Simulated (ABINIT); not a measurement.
# CeSb (Fm-3m) in ABINIT: further runs

Runs on CeSb. Level: r2SCAN. Tasks: single point.

All numbers are computed with ABINIT 10.8.3 (patched build); they aren't measurements. Logs are shortened: lines on timing, memory, paths and dates and some standing lists are left out, and cuts for length are marked. The log counts tension as positive stress, the text compression.

**1. Starting point**

It takes space group Fm-3m (No. 225, cubic). The conventional cell has a = 6.399 Å, b = 6.399 Å, c = 6.399 Å, α = 90.00°, β = 90.00°, γ = 90.00°. Ce (site symmetry m-3m) has 6 Sb at 3.20 Å as nearest neighbours. Sb (site symmetry m-3m) has 6 Ce at 3.20 Å as nearest neighbours.

**2. Single point, r2SCAN, collinear spin, ferromagnetic start**

The input, run.abi:

```
pp_dirpath "./"
pseudos "Ce.GGA_PBE-dft.xml, Sb.GGA_PBE-dft.xml"

acell 4.5247762928 4.5247762928 4.5247762928 Angstrom
rprim
     0.0000000000     0.7071067812     0.7071067812
     0.7071067812     0.0000000000     0.7071067812
     0.7071067812     0.7071067812     0.0000000000
ntypat 2
znucl 58 51
natom 2
typat 1 2
xcart
     0.0000000000     0.0000000000     0.0000000000
     6.0461787357     6.0461787357     6.0461787357

ecut 18.0
pawecutdg 36.0

kptopt 1
ngkpt 7 7 7
nshiftk 1
shiftk 0.0 0.0 0.0

ixc -497498
usekden 1
pawxcdev 0

nband 21
occopt 3
tsmear 0.05 eV

nsppol 2
spinat
     0.0000000000     0.0000000000     1.0000000000
     0.0000000000     0.0000000000     0.0000000000

nstep 100
tolvrs 1.0e-7

iomode 3
prtwf 0
prtden 0
prteig 0
prtebands 0
enunit 2
```

Potentials or basis: unnamed-code PAW PBE default generated set, frozen core.

Run with:

```
$ mpirun --bind-to none -np 4 abinit run.abi > log 2>&1
```

run.abo:

```text
[... set-up lines left out ...]
 ETOT  1  -74.256443559774    -7.426E+01 2.710E+00 9.654E+00 3.276E-01 3.276E-01
 ETOT  2  -74.630887007977    -3.744E-01 4.500E-01 9.442E+01 8.896E-01 1.217E+00
 ETOT  3  -74.581034237270     4.985E-02 8.722E-02 3.725E+00 3.655E-01 8.517E-01
 ETOT  4  -74.590823644471    -9.789E-03 2.482E-02 7.027E+00 1.166E-01 9.683E-01
 ETOT  5  -74.625147587076    -3.432E-02 4.372E-02 5.558E+01 7.723E-01 1.741E+00
 ETOT  6  -74.633633448917    -8.486E-03 2.814E-02 9.430E+01 2.131E-01 1.954E+00
 ETOT  7  -74.597604194737     3.603E-02 5.240E-02 2.004E+00 8.890E-01 1.065E+00
 ETOT  8  -74.600390480396    -2.786E-03 2.302E-02 1.085E+00 3.572E-02 1.029E+00
 ETOT  9  -74.600634167322    -2.437E-04 2.064E-02 5.518E-01 6.765E-03 1.022E+00
 ETOT 10  -74.600033682618     6.005E-04 4.246E-02 4.530E-02 3.222E-02 9.900E-01
 ETOT 11  -74.600292475195    -2.588E-04 5.887E-03 2.945E-02 3.144E-02 9.586E-01
 ETOT 12  -74.600282427484     1.005E-05 2.644E-03 5.247E-03 6.604E-03 9.652E-01
 ETOT 13  -74.600297054961    -1.463E-05 2.093E-03 5.697E-03 3.748E-04 9.655E-01
 ETOT 14  -74.600295196773     1.858E-06 3.335E-03 2.017E-03 1.310E-03 9.668E-01
 ETOT 15  -74.600292702988     2.494E-06 1.288E-02 2.197E-04 1.317E-03 9.682E-01
 ETOT 16  -74.600291768114     9.349E-07 9.638E-03 6.063E-06 7.286E-04 9.674E-01
 ETOT 17  -74.600291830046    -6.193E-08 5.684E-03 1.137E-06 1.027E-04 9.673E-01
 ETOT 18  -74.600291834602    -4.555E-09 6.915E-03 9.174E-08 3.806E-05 9.674E-01

 At SCF step   18       nres2   =  9.17E-08 < tolvrs=  1.00E-07 =>converged.

Result for kinetic energy density :

--------------------------------------------------------------------------------
 Total kinetic energy density [Ha/Bohr^3]
)     Maximum=    2.1265E+00  at reduced coord.    0.0000    0.0000    0.0000
)     Minimum=    1.3140E-03  at reduced coord.    0.2500    0.2500    0.2500
   Integrated=    2.1092E+01
 Spin up density      [Ha/Bohr^3]
)     Maximum=    1.0698E+00  at reduced coord.    0.0000    0.0000    0.0000
)     Minimum=    6.5970E-04  at reduced coord.    0.2500    0.2500    0.2500
   Integrated=    1.0773E+01
 Spin down density    [Ha/Bohr^3]
)     Maximum=    1.0567E+00  at reduced coord.    0.0000    0.0000    0.0000
)     Minimum=    6.5433E-04  at reduced coord.    0.2500    0.2500    0.2500
   Integrated=    1.0318E+01
 Magnetization (spin up - spin down) [Ha/Bohr^3]
)     Maximum=    2.7496E-02  at reduced coord.    0.0000    0.1458    0.8542
)     Minimum=   -5.9317E-04  at reduced coord.    0.5000    0.5000    0.5000
   Integrated=    4.5486E-01
 Relative magnetization (=zeta, between -1 and 1)
)     Maximum=    8.8266E-02  at reduced coord.    0.0000    0.1667    0.8333
)     Minimum=   -2.2883E-02  at reduced coord.    0.7500    0.2500    0.2500
--------------------------------------------------------------------------------

 Cartesian components of stress tensor (hartree/bohr^3)
  sigma(1 1)= -7.42030810E-05  sigma(3 2)=  0.00000000E+00
  sigma(2 2)= -7.42030810E-05  sigma(3 1)=  0.00000000E+00
  sigma(3 3)= -7.42030810E-05  sigma(2 1)=  0.00000000E+00

--- !ResultsGS
iteration_state: {dtset: 1, }
comment   : Summary of ground state results
lattice_vectors:
- [  0.0000000,   6.0461787,   6.0461787, ]
- [  6.0461787,   0.0000000,   6.0461787, ]
- [  6.0461787,   6.0461787,   0.0000000, ]
lattice_lengths: [   8.55059,    8.55059,    8.55059, ]
lattice_angles: [ 60.000,  60.000,  60.000, ] # degrees, (23, 13, 12)
lattice_volume:   4.4205157E+02
convergence: {deltae: -4.555E-09, res2:  9.174E-08, residm:  6.915E-03, diffor: null, }
etotal    :  -7.46002918E+01
entropy   :   0.00000000E+00
fermie    :   1.76826816E-01
cartesian_stress_tensor: # hartree/bohr^3
- [ -7.42030810E-05,   0.00000000E+00,   0.00000000E+00, ]
- [  0.00000000E+00,  -7.42030810E-05,   0.00000000E+00, ]
- [  0.00000000E+00,   0.00000000E+00,  -7.42030810E-05, ]
pressure_GPa:   2.1831E+00
xred      :
- [  0.0000E+00,   0.0000E+00,   0.0000E+00, Ce]
- [  5.0000E-01,   5.0000E-01,   5.0000E-01, Sb]
cartesian_forces: # hartree/bohr
- [ -0.00000000E+00,  -0.00000000E+00,  -0.00000000E+00, ]
- [ -0.00000000E+00,  -0.00000000E+00,  -0.00000000E+00, ]
force_length_stats: {min:   0.00000000E+00, max:   0.00000000E+00, mean:   0.00000000E+00, }
...

 Integrated electronic and magnetization densities in atomic spheres:
 ------------------------------------------------------------------------------------------------------------
 Radius=ratsph(iatom), smearing ratsm=  0.0000. Diff(up-dn)=approximate z local magnetic moment.
    Atom    Radius    up_density   dn_density  Total(up+dn)  Diff(up-dn)
    1 Ce   2.63806     5.110622     4.143250      9.253872     0.967373
    2 Sb   2.63806     6.663738     6.691357     13.355096    -0.027619
 ------------------------------------------------------------------------------------------------------------
  Sum:                11.774361    10.834607     22.608968     0.939754
 Total magnetization (from the atomic spheres):                0.939754
 Total magnetization (exact up - dn):                          0.965037

================================================================================

 ----iterations are completed or convergence reached----

 Mean square residual over all n,k,spin=   19.436E-06; max=  69.148E-04
 reduced coordinates (array xred) for    2 atoms
       0.000000000000      0.000000000000      0.000000000000
       0.500000000000      0.500000000000      0.500000000000
 rms dE/dt=  0.0000E+00; max dE/dt=  0.0000E+00; dE/dt below (all hartree)
    1       0.000000000000      0.000000000000      0.000000000000
    2       0.000000000000      0.000000000000      0.000000000000

 cartesian coordinates (angstrom) at end:
    1      0.00000000000000     0.00000000000000     0.00000000000000
    2      3.19950000005188     3.19950000005188     3.19950000005188

 cartesian forces (hartree/bohr) at end:
    1     -0.00000000000000    -0.00000000000000    -0.00000000000000
    2     -0.00000000000000    -0.00000000000000    -0.00000000000000
 frms,max,avg= 0.0000000E+00 0.0000000E+00   0.000E+00  0.000E+00  0.000E+00 h/b

 cartesian forces (eV/Angstrom) at end:
    1     -0.00000000000000    -0.00000000000000    -0.00000000000000
    2     -0.00000000000000    -0.00000000000000    -0.00000000000000
 frms,max,avg= 0.0000000E+00 0.0000000E+00   0.000E+00  0.000E+00  0.000E+00 e/A
 length scales=  8.550587974392  8.550587974392  8.550587974392 bohr
              =  4.524776292800  4.524776292800  4.524776292800 angstroms
 Fermi (or HOMO) energy (hartree) =   0.17683   Average Vxc (hartree)=  -0.37921
 Magnetization (Bohr magneton)=  9.65036780E-01
 Total spin up =  1.39825184E+01   Total spin down =  1.30174816E+01
 Eigenvalues (hartree) for nkpt=  20  k points, SPIN UP:
 kpt#   1, nband= 21, wtk=  0.00292, kpt=  0.0000  0.0000  0.0000 (reduced coord)
  -1.13771   -0.87451   -0.87451   -0.87324   -0.87324   -0.87324   -0.48809   -0.48809
  -0.48809   -0.18164    0.15942    0.15942    0.15942    0.16647    0.21847    0.21847
   0.22231    0.23906    0.23906    0.23907    0.24643
      occupation numbers for kpt#   1
   1.00000    1.00000    1.00000    1.00000    1.00000    1.00000    1.00000    1.00000
   1.00000    1.00000    0.99992    0.99992    0.99992    0.99645    0.00000    0.00000
   0.00000    0.00000    0.00000    0.00000    0.00000
 prteigrs : prtvol=0 or 1, do not print more k-points.

 Eigenvalues (hartree) for nkpt=  20  k points, SPIN DOWN:
 kpt#   1, nband= 21, wtk=  0.00292, kpt=  0.0000  0.0000  0.0000 (reduced coord)
  -1.11984   -0.87471   -0.87471   -0.87346   -0.87346   -0.87346   -0.47460   -0.47460
  -0.47460   -0.18199    0.17086    0.17086    0.17086    0.22634    0.22634    0.22634
   0.24400    0.24404    0.24420    0.24420    0.24420
      occupation numbers for kpt#   1
   1.00000    1.00000    1.00000    1.00000    1.00000    1.00000    1.00000    1.00000
   1.00000    1.00000    0.96254    0.96254    0.96254    0.00000    0.00000    0.00000
   0.00000    0.00000    0.00000    0.00000    0.00000
 prteigrs : prtvol=0 or 1, do not print more k-points.

 Fermi (or HOMO) energy (eV) =   4.81170   Average Vxc (eV)= -10.31870
 Eigenvalues (   eV  ) for nkpt=  20  k points, SPIN UP:
 kpt#   1, nband= 21, wtk=  0.00292, kpt=  0.0000  0.0000  0.0000 (reduced coord)
 -30.95877  -23.79656  -23.79656  -23.76204  -23.76204  -23.76204  -13.28147  -13.28147
 -13.28147   -4.94279    4.33797    4.33797    4.33797    4.52989    5.94482    5.94488
   6.04940    6.50527    6.50527    6.50548    6.70577
 prteigrs : prtvol=0 or 1, do not print more k-points.

 Eigenvalues (   eV  ) for nkpt=  20  k points, SPIN DOWN:
 kpt#   1, nband= 21, wtk=  0.00292, kpt=  0.0000  0.0000  0.0000 (reduced coord)
 -30.47253  -23.80219  -23.80219  -23.76805  -23.76805  -23.76805  -12.91449  -12.91449
 -12.91449   -4.95220    4.64939    4.64939    4.64939    6.15890    6.15890    6.15892
   6.63957    6.64072    6.64489    6.64489    6.64489
 prteigrs : prtvol=0 or 1, do not print more k-points.

--- !EnergyTerms
iteration_state     : {dtset: 1, }
comment             : Components of total free energy in Hartree
kinetic             :  2.10915103988333E+01
hartree             :  3.35683839500717E+01
xc                  : -1.26811622291964E+01
Ewald energy        : -8.61750054677411E+01
psp_core            :  5.75057465571273E+00
local_psp           : -8.34506344920656E+01
PAW spherical_terms :  4.72962987620662E+01
internal            : -7.46000344223193E+01
'-kT*entropy'       : -3.16901356139762E-04
total_energy        : -7.46003513236754E+01
total_energy_eV     : -2.02997897395441E+03
...

--- !EnergyTermsDC
iteration_state     : {dtset: 1, }
comment             : '"Double-counting" decomposition of free energy'
band_energy         : -1.34016665987577E+01
Ewald energy        : -8.61750054677411E+01
psp_core            :  5.75057465571273E+00
xc_dc               : -3.31508415677711E+01
PAW spherical_terms :  5.23769640453118E+01
internal            : -7.45999749332454E+01
'-kT*entropy'       : -3.16901356139762E-04
total_energy_dc     : -7.46002918346015E+01
total_energy_dc_eV  : -2.02997735517424E+03
...

--- !EnergyTermsWithPAWCore
iteration_state     : {dtset: 1, }
comment             : 'Components of total free energy, including PAW core contributions'
Total energy        : -1.47389062274759E+04
Total energy DC     : -1.47389061679868E+04
Total energy (eV)   : -4.01066070199141E+05
Total energy DC (eV): -4.01066068580361E+05
...

 Cartesian components of stress tensor (hartree/bohr^3)
  sigma(1 1)= -7.42030810E-05  sigma(3 2)=  0.00000000E+00
  sigma(2 2)= -7.42030810E-05  sigma(3 1)=  0.00000000E+00
  sigma(3 3)= -7.42030810E-05  sigma(2 1)=  0.00000000E+00

-Cartesian components of stress tensor (GPa)         [Pressure=  2.1831E+00 GPa]
- sigma(1 1)= -2.18313002E+00  sigma(3 2)=  0.00000000E+00
- sigma(2 2)= -2.18313002E+00  sigma(3 1)=  0.00000000E+00
- sigma(3 3)= -2.18313002E+00  sigma(2 1)=  0.00000000E+00

== END DATASET(S) ==============================================================
================================================================================

 -outvars: echo values of variables after computation  --------
            acell      8.5505879744E+00  8.5505879744E+00  8.5505879744E+00 Bohr
           etotal     -7.4600291835E+01
            fcart     -0.0000000000E+00 -0.0000000000E+00 -0.0000000000E+00
                      -0.0000000000E+00 -0.0000000000E+00 -0.0000000000E+00
            rprim      0.0000000000E+00  7.0710678120E-01  7.0710678120E-01
                       7.0710678120E-01  0.0000000000E+00  7.0710678120E-01
                       7.0710678120E-01  7.0710678120E-01  0.0000000000E+00
           strten     -7.4203081015E-05 -7.4203081015E-05 -7.4203081015E-05
                       0.0000000000E+00  0.0000000000E+00  0.0000000000E+00
           xangst      0.0000000000E+00  0.0000000000E+00  0.0000000000E+00
                       3.1995000001E+00  3.1995000001E+00  3.1995000001E+00
             xred      0.0000000000E+00  0.0000000000E+00  0.0000000000E+00
                       5.0000000000E-01  5.0000000000E-01  5.0000000000E-01
 Calculation completed.
```

Wall time 3.2 min (4 MPI ranks of Arm Neoverse V2, shared host); peak memory 1.6 GiB.

Results:

- Free energy: -2029.9774 eV
- Pressure: 2.2 GPa
- Band gap on the k mesh: none (metal or under the smearing width)
- Net moment: 0.97 μB per cell
- Site moments: Ce +0.97; Sb -0.03 μB
- Valence electrons inside the program's atomic spheres: Ce 9.25; Sb 13.36

Caveat: the magnetic or orbital state may not be the lowest; totals of a meta-GGA on PAW files have another zero than those of a GGA; small starting moments can end in a higher magnetic state in this program; the PAW data sets were made with another functional, which shifts forces and pressure a little; spin-orbit coupling is left out, which moves the levels of the heavy elements; without U or exact exchange the f levels are misplaced, which can close gaps and shift moments and volumes. The state reached can hang on the start; a lower one may exist.

**3. Single point, r2SCAN, collinear spin, ferromagnetic start**

Edit run.abi of step 2 so:

```diff
@@ -1,3 +1,3 @@
 pp_dirpath "./"
-pseudos "Ce.GGA_PBE-dft.xml, Sb.GGA_PBE-dft.xml"
+pseudos "Ce.GGA_PBE-JTH.xml, Sb.GGA_PBE-JTH.xml"
 
@@ -16,4 +16,4 @@
 
-ecut 18.0
-pawecutdg 36.0
+ecut 24.0
+pawecutdg 46.0
```

Potentials or basis: JTH PAW PBE v2.0.

Run with:

```
$ mpirun --bind-to none -np 4 abinit run.abi > log 2>&1
```

run.abo:

```text
.Version 10.8.3 of ABINIT
 Symmetries : space group Fm -3 m (#225); Bravais cF (face-center cubic)
================================================================================
 Values of the parameters that define the memory need of the present run
     intxc =       0    ionmov =       0      iscf =      17    lmnmax =      32
     lnmax =       8     mgfft =      40  mpssoang =       4    mqgrid =    3001
     natom =       2  nloc_mem =       2    nspden =       2   nspinor =       1
    nsppol =       2      nsym =      48    n1xccc =       1    ntypat =       2
    occopt =       3   xclevel =       2
       mpw =        2509          nfft =       64000          nkpt =          20
Pmy_natom=         1
 PAW method is used; the additional fine FFT grid is defined by:
   mgfftf=        54    nfftf =    157464
================================================================================
================================================================================

--------------------------------------------------------------------------------
------------- Echo of variables that govern the present computation ------------
--------------------------------------------------------------------------------
 -outvars: echo values of preprocessed input variables --------
            acell      8.5505879744E+00  8.5505879744E+00  8.5505879744E+00 Bohr
              amu      1.40115000E+02  1.21753000E+02
             ecut      2.40000000E+01 Hartree
           enunit           2
              ixc     -497498
         kptrlatt        7    0    0      0    7    0      0    0    7
          kptrlen      5.98541158E+01
            natom           2
            nband          21
            ngfft          40      40      40
          ngfftdg          54      54      54
[... 301 lines left out ...]
total_energy_dc     : -7.45734724754496E+01
total_energy_dc_eV  : -2.02924756323349E+03
...

--- !EnergyTermsWithPAWCore
iteration_state     : {dtset: 1, }
comment             : 'Components of total free energy, including PAW core contributions'
Total energy        : -1.53434271497537E+04
Total energy DC     : -1.53434272210746E+04
Total energy (eV)   : -4.17515922509020E+05
Total energy DC (eV): -4.17515924449759E+05
...

 Cartesian components of stress tensor (hartree/bohr^3)
  sigma(1 1)=  2.29401440E-05  sigma(3 2)=  0.00000000E+00
  sigma(2 2)=  2.29401440E-05  sigma(3 1)=  0.00000000E+00
  sigma(3 3)=  2.29401440E-05  sigma(2 1)=  0.00000000E+00

-Cartesian components of stress tensor (GPa)         [Pressure= -6.7492E-01 GPa]
- sigma(1 1)=  6.74922339E-01  sigma(3 2)=  0.00000000E+00
- sigma(2 2)=  6.74922339E-01  sigma(3 1)=  0.00000000E+00
- sigma(3 3)=  6.74922339E-01  sigma(2 1)=  0.00000000E+00

== END DATASET(S) ==============================================================
================================================================================

 -outvars: echo values of variables after computation  --------
            acell      8.5505879744E+00  8.5505879744E+00  8.5505879744E+00 Bohr
           etotal     -7.4573472475E+01
            fcart     -0.0000000000E+00 -0.0000000000E+00 -0.0000000000E+00
                      -0.0000000000E+00 -0.0000000000E+00 -0.0000000000E+00
            rprim      0.0000000000E+00  7.0710678120E-01  7.0710678120E-01
                       7.0710678120E-01  0.0000000000E+00  7.0710678120E-01
                       7.0710678120E-01  7.0710678120E-01  0.0000000000E+00
           strten      2.2940144044E-05  2.2940144044E-05  2.2940144044E-05
                       0.0000000000E+00  0.0000000000E+00  0.0000000000E+00
           xangst      0.0000000000E+00  0.0000000000E+00  0.0000000000E+00
                       3.1995000001E+00  3.1995000001E+00  3.1995000001E+00
             xred      0.0000000000E+00  0.0000000000E+00  0.0000000000E+00
                       5.0000000000E-01  5.0000000000E-01  5.0000000000E-01
 Calculation completed.
```

Wall time 4.9 min (4 MPI ranks of Arm Neoverse V2, shared host); peak memory 1 GiB.

What came out:

* Free energy: -2029.2476 eV
* Pressure: -0.7 GPa
* Band gap on the k mesh: none (metal or under the smearing width)
* Net moment: 0.23 μB per cell
* Site moments: Ce +0.22; Sb -0.02 μB
* Valence electrons inside the program's atomic spheres: Ce 8.90; Sb 12.62

Caveat: the magnetic or orbital state may not be the lowest; totals of a meta-GGA on PAW files have another zero than those of a GGA; small starting moments can end in a higher magnetic state in this program; the PAW data sets were made with another functional, which shifts forces and pressure a little; spin-orbit coupling is left out, which moves the levels of the heavy elements; without U or exact exchange the f levels are misplaced, which can close gaps and shift moments and volumes.
